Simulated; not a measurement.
Cell and atoms are relaxed with the symmetry kept. Start:

```
Na V S
1.0
     1.78183    1.02874    6.67952
    -1.78183    1.02874    6.67952
     0.00000   -2.05748    6.67952
Na V S
1 1 2
Direct
  0.83381 0.83381 0.83381
  0.00221 0.00221 0.00221
  0.60160 0.60160 0.60160
  0.40238 0.40238 0.40238
```

Method: DFT PBE, scalar-relativistic, plane waves, PAW.

Settings: cutoff 420 eV, Γ-centred mesh 15×15×15 on the computed 4-atom cell, Gaussian smearing of 0.10 eV; collinear spin from starting moments 0 -1.89 0 0 μB.

What does it relax to?

The volume rises by 0.02 Å³/atom to 18.39 Å³/atom, and the energy changes by under 0.1 meV/atom. The cell ends with a moment of -2.00 μB (only this magnetic start was tried). Final structure:
```
Na V S
1.0
     1.78325    1.02956    6.67622
    -1.78325    1.02956    6.67622
     0.00000   -2.05911    6.67622
Na V S
1 1 2
Direct
  0.83378 0.83378 0.83378
  0.00222 0.00222 0.00222
  0.60169 0.60169 0.60169
  0.40230 0.40230 0.40230
```

Course of the relaxation (steps run on the plane waves of an earlier cell, and the basis is chosen afresh near the end, so energy and pressure can step there; trial steps that raised the energy were taken back; energies are free energies):

```
step largest force component (eV/Å) P (GPa) V (Å³/atom)
   1                           0.008     0.05        18.37
   2                           0.004     0.01        18.39
   3                           0.004     0.01        18.39
```

The cell holds one magnetic atom, so it can only be ferromagnetic; an antiferromagnetic order may lie lower.

Cost: 1 run of about 6.9 core-minutes, on Arm Neoverse V1 (shared hosts).